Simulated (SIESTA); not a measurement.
The system is TlI.

```
Tl I
1.0
     4.19800    0.00000    0.00000
     0.00000    4.19800    0.00000
     0.00000    0.00000    4.19800
Tl I
1 1
Direct
  0.00000 0.00000 0.00000
  0.50000 0.50000 0.50000
```

Base run:

| Item | Value |
| --- | --- |
| Program | SIESTA 5.4.2 |
| Functional | BLYP |
| Potentials or basis | PseudoDojo 0.4 standard (PBE files) |
| Basis | DZP (energy shift 0.003 Ry; two zetas on semicore shells) |
| Grid cutoff | 500 Ry |
| Energy shift | 0.003 Ry |
| k mesh | 6 × 6 × 6 |
| Occupations | fermi-dirac, width 0.05 eV |
| Spin | no spin polarisation |

Its results: band gap on the k mesh 1.68 eV, indirect (least direct gap 2.14 eV); pressure 3.6 GPa.

**Question.** The run is repeated on the same cell with these changes: functional from BLYP to vdW-DF-cx. What comes out?

**Answer.** Band gap on the k mesh 1.57 eV, indirect (least direct gap 2.04 eV); pressure -0.4 GPa.

Caveats: the potentials were made for another functional, which shifts forces and pressure; spin-orbit coupling is left out, which as a rule narrows the gap of such compounds by several tenths of an eV; the basis of atomic orbitals isn't converged, which shifts pressures, moduli and gaps.

Wall times with 2 atoms in the input: BLYP band structure, 30 s; vdW-DF-cx band structure, 53 s. They ran on one thread of Arm Neoverse V2. Launch command of the longer: `siesta < TlI.fdf > TlI.out 2>&1`. The times give a sense of scale, and aren't a controlled comparison. The hosts were shared with other jobs.
